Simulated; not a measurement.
## SrNiSi: how the free axis answers a strain

SrNiSi, P-6m2, a = 3.999 Å, c = 4.722 Å. The structure is a Materials Project entry; whether it is the stable form wasn't checked. The program: PBE, PAW, 420 eV, Γ-centred 12×12×10 mesh on 3 atoms, Gaussian smearing 0.10 eV; no spin polarisation. Series: biaxial strain in the a-b plane, c and atoms relaxed; x is the strain in per cent. y is the change of c in per cent of 4.722 Å.

```tsv
x (%)	y (%)
-3.0	2.56
-2.0	1.79
-1.0	0.91
0.0	0.00
1.0	?
2.0	-1.76
3.0	-2.74
```

**Question.** Fit y = c1 x + c2 x² to the other rows, say what c1 measures, and predict the missing y.

**Answer.** Least squares on the rows shown. y = −0.8858 x − 0.007568 x². With no stress along c, c1 = −2C13/C33 = -0.886. At x = 1.0 the fit asked for gives -0.89 %. The run gave -0.89 %, the same to the digits shown.

Spin polarisation was left out, and a magnetic state may lie lower.

Wall-clock times with 3 atoms in the input, where recorded: PBE single point, 31 s; PBE cell relaxation (6 runs), 82 s to 1.9 min each. They ran on one thread (processor not recorded). Each time covers all that its run computed. The program was a development build.
